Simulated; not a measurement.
LaTe: pressure against volume scale

Results calculated with an electronic-structure code, not measured. Periodic Kohn-Sham DFT of a crystal at fixed atoms, scaled to volume_scale times the given cell; pressure positive in compression, energy less spherical unpolarised free atoms, largest_vzz the field gradient of largest size among the nuclei.

The cell before it is scaled or strained (space group Fm-3m, No. 225):
```
cell vectors (Å)
   0.0000     3.2110     3.2110
   3.2110     0.0000     3.2110
   3.2110     3.2110     0.0000
atoms (fractions of the cell vectors)
La  0.00000  0.00000  0.00000
Te  0.50000  0.50000  0.50000
```

Settings of every row: method frozen-core PAW; functional PBE; relativity scalar; k mesh 11x11x11; filling fermi-dirac; smearing width 0.03 eV; wave cutoff 420 eV; paw set soft_2.

Atom start moment: 0 on all atoms.

Limits: no spin-orbit coupling on heavy atoms.

```csv
row,volume scale,V (Å³/atom),pressure (GPa)
1,0.9405,31.137,6.193
2,0.97,32.114,?
3,1,33.107,1.787
4,1.03,34.1,0.047
5,1.06,35.094,-1.433
```

Question: what pressure should row 2 give?

Worked fit of pressure. Take u = (V_r/V)^(2/3) − 1 with V_r = 33.603 Å³ an atom, which is twice the finite (Eulerian) strain; such expansions in the strain, on which the Birch-Murnaghan equation of state is built, carry the rest volume and the bulk modulus. The shown rows have u = 0.05213, 0.00996, -0.00974, -0.02853. Least squares give pressure = 0.882 + 88.457 × u + 257.42 × u² GPa; a straight line predicts inner rows, each left out in turn, worse (root mean square 0.26 against 0.0044 GPa). The rows lie off it by 0.000, -0.002, 0.002, -0.001. The pressure vanishes at u = -0.0103, or V = 34.13 Å³ an atom, and there the bulk modulus at fixed shape and fractions is B = −V dP/dV = (2/3)(1 + u) dP/du = 54.9 GPa. The withheld row has u = 0.03068, so the fit gives 0.882 + 88.457 × (0.03068) + 257.42 × (0.03068)² = 3.838 GPa.

The calculation gave 3.832 GPa. The fit lies 0.006 GPa (0.079 % of the column's range) above it; its largest miss of a shown row is 0.002 GPa.

Time and hardware: 5 timed runs behind this (inputs of 2 atoms) took 5.3 to 17 s of wall time each (median 5.5 s), on one thread (processor not recorded). The program was a development build.
